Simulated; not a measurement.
ZnSe: moving Se off its site

ZnSe, F-43m, a = 5.668 Å (as given, not relaxed at this level: -3.4 GPa). The program: LDA, PAW, 420 eV, Γ-centred 8×8×8 mesh on 2 atoms, Cold smearing 0.02 eV; no spin polarisation.

```
Zn Se
1.0
     0.00000    2.83380    2.83380
     2.83380    0.00000    2.83380
     2.83380    2.83380    0.00000
Zn Se
1 1
Direct
  0.00000 0.00000 0.00000
  0.75000 0.75000 0.75000
```

Atom 2 (Se) moves by x along the unit vector (0.000, -0.707, -0.707), with its periodic images; all else is held. y is the free energy of the cell over the start, F the force along the path summed over the moved atoms. Symmetry makes y even in x.

```tsv
x (Å)	y (meV)	F (eV/Å)
-0.200	106.8	1.10
-0.100	26.1	0.53
0.000	0.0	0.00
0.025	1.6	-0.13
0.050	6.5	-0.26
0.075	14.6	-0.39
0.125	41.0	-0.66
0.150	59.3	-0.80
0.175	?	?
```

Q: Fit y = c2 x² + c4 x⁴ to the energies of the other rows, give the force constant, and predict energy and force of the missing row.

A: Least squares on the rows shown. y = 2591 x² + 1967 x⁴. The force constant is 2 c2 = 5.18 eV/Å², for the cell as given, at -3.4 GPa (for all images moving together, not for a lone atom). With two atoms in a cubic cell this is the optical mode at Γ without the LO field: ω = 521.5 √(2 c2/μ) = 198 cm⁻¹ for μ = 35.77 u. The force −dy/dx at the missing row is -0.95 eV/Å (computed -0.95). At x = 0.175 the fit asked for gives 81.2 meV. The run gave 81.2 meV, the same to the digits shown.

Cost: 9 runs of about 1.4 core-minutes in all, on Arm Neoverse V1 (shared hosts).